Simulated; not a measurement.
# Strain and the gap of MoSe2 (P6_3/mmc)

MoSe2 (started from an entry of an open crystallographic database), relaxed with r2SCAN+rVV10 in a PAW code. Space group P6_3/mmc (No. 194), hexagonal; a = 3.305 Å, c = 13.093 Å in the conventional setting, 20.65 Å³ an atom. Around Mo lie 6 Se at 2.53 Å; around Se lie 3 Mo at 2.53 Å.

The axes x, y and z are those of this cell:
```xyz
6
Lattice="3.3053 0.0000 0.0000 -1.6527 2.8625 0.0000 0.0000 0.0000 13.0934" Properties=species:S:1:pos:R:3 pbc="T T T"
Mo    0.0000    1.9083    3.2733
Mo    1.6527    0.9542    9.8200
Se    0.0000    1.9083    8.1626
Se    1.6527    0.9542    1.6160
Se    0.0000    1.9083   11.4774
Se    1.6527    0.9542    4.9307
```

Unstrained: PBE gives an indirect gap of 0.888 eV, from Γ to Γ–K (0.55 of the way from Γ); the least direct gap is 1.395 eV at K. With r2SCAN the valence top lies at Γ and the conduction bottom at Γ–K (0.55 of the way from Γ), 1.003 eV higher; the smallest vertical gap, at K, is 1.492 eV. The HSE06 gap is indirect, 1.391 eV (Γ to Γ–K (0.55 of the way from Γ)), below the direct gap of 1.829 eV at K. Meshes: PBE 12×12×2, r2SCAN 12×12×2, HSE06 6×6×2. Strains are changes of length per length. After each strain the atoms were relaxed again with r2SCAN+rVV10 within the symmetry that the strain leaves, so tilts or polar shifts that break it weren't tested; points keep the names that they have in the unstrained zone. Calculated for a static, non-magnetic cell.

Changes of the least gap in eV (an overlap counts as a negative gap):
```json
{"strain": "uniaxial -2.18 % along z", "volume change (%)": "-2.2", "space group": "P6_3/mmc", "PBE": "-0.112", "r2SCAN": "-0.113", "HSE06": "-0.128"}
{"strain": "uniaxial +3.83 % along x", "volume change (%)": "+3.8", "space group": "Cmcm", "PBE": "-0.111", "r2SCAN": "-0.167", "HSE06": "-0.198"}
{"strain": "epitaxial -2.69 % in the xy plane, free normal strain +1.34 %", "volume change (%)": "-4.0", "space group": "P6_3/mmc", "PBE": "+0.117", "r2SCAN": "+0.130", "HSE06": "+0.115"}
```

Uniaxial -2.18 % along z, other directions held. HSE06: the gap goes from 1.391 to 1.263 eV (-0.128 eV); with r2SCAN the top three valence levels at Γ, grouped 1+1+1 from the top over 1018 meV, become 1+1+1 over 1114 meV. Stress change with PBE, compression positive: xx +0.34, yy +0.34, zz +1.23 GPa.

Uniaxial +3.83 % along x, other directions held. HSE06: the gap goes from 1.391 to 1.193 eV (-0.198 eV); the edges go from Γ → Γ–K (0.55) to Γ → Γ–K (0.97); with r2SCAN the top three valence levels at Γ, grouped 1+1+1 from the top over 1018 meV, become 1+1+1 over 921 meV. Stress change with PBE, compression positive: xx -5.84, yy -1.76, zz -0.64 GPa.

Epitaxial -2.69 % in the xy plane, free normal strain +1.34 %. HSE06: the gap goes from 1.391 to 1.506 eV (+0.115 eV); the edges go from Γ → Γ–K (0.55) to K → Γ–K (0.55). Stress change with PBE, compression positive: xx +6.41, yy +6.41, zz +0.41 GPa.

Spin-orbit coupling is left out.

Where an edge lies off the special points, it is a point of the mesh or the k point where a search put PBE's edge or least direct gap, reused for the other functionals, whose own edges may lie a little apart.

The meshes of the hybrids are coarse, so their gaps aren't converged to the digits shown.

The splittings at Γ are without spin-orbit coupling, which regroups them where it is of like size or larger.

Wall-clock times with 6 atoms in the input: PBE single point (4 runs), 4 to 8.9 s each; r2SCAN single point (4 runs), 11 to 25 s each; HSE06 single point (4 runs), 1.9 to 2.7 min each. They ran on 4 threads of Arm Neoverse V1. Launch command: `dft run input.yaml --threads 4 --pin off --max-ram 5529MiB --backend cpu --events-out ev --progress --plain --runs-dir out`. Each time covers all that its run computed. The hosts were shared with other jobs. The program was a development build.
